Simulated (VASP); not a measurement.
**SrGe2Ru2: single point with PBE**

SrGe2Ru2:

```
Ru Sr Ge
1.0
    -2.16084    2.16084    5.16712
     2.16084   -2.16084    5.16712
     2.16084    2.16084   -5.16712
Ru Sr Ge
2 1 2
Direct
  0.25000 0.75000 0.50000
  0.75000 0.25000 0.50000
  0.00000 0.00000 0.00000
  0.35782 0.35782 0.00000
  0.64218 0.64218 0.00000
```

The cell comes from a database or a generator and needn't be the stable form of this composition.

* Program: VASP 6.6.1
* Task: single point
* Functional: PBE
* Potentials or basis: VASP PAW PBE potentials, release 64 (Ru_pv, Sr_sv, Ge_d)
* Cutoff: 520 eV
* k mesh: 9 × 9 × 9
* Occupations: fermi-dirac, width 0.05 eV
* Spin: no spin polarisation
* Further INCAR settings: ALGO = Normal; EDIFF = 1e-07; NBANDS = 41

```json
{
 "Pressure": "2.7 GPa",
 "Largest force": "0.295 eV/Å",
 "Band gap on the k mesh": "none (metal or under the smearing width)"
}
```

Forces in eV/Å, atoms in the order of the input:
```
Ru   0.000  0.000  0.000
Ru   0.000  0.000  0.000
Sr   0.000  0.000  0.000
Ge   0.000  0.000  0.295
Ge   0.000  0.000 -0.295
```

Stress tensor (GPa, compression positive):
```
3.02 0.00 0.00
0.00 3.02 0.00
0.00 0.00 2.12
```

Levels at points of the mesh, in eV from the Fermi level:
| k point | band 30 | band 31 | band 32 | band 33 | band 34 | band 35 | band 36 | band 37 |
| --- | --- | --- | --- | --- | --- | --- | --- | --- |
| (0.00, 0.00, 0.00) | -0.65 | -0.10 | -0.01 | 0.10 | 0.10 | 1.13 | 1.35 | 3.78 |

Run time: 6.4 min on 1 thread of Intel(R) Xeon(R) Platinum 8559C (Emerald Rapids), on a shared host, peak memory 0.51 GiB.
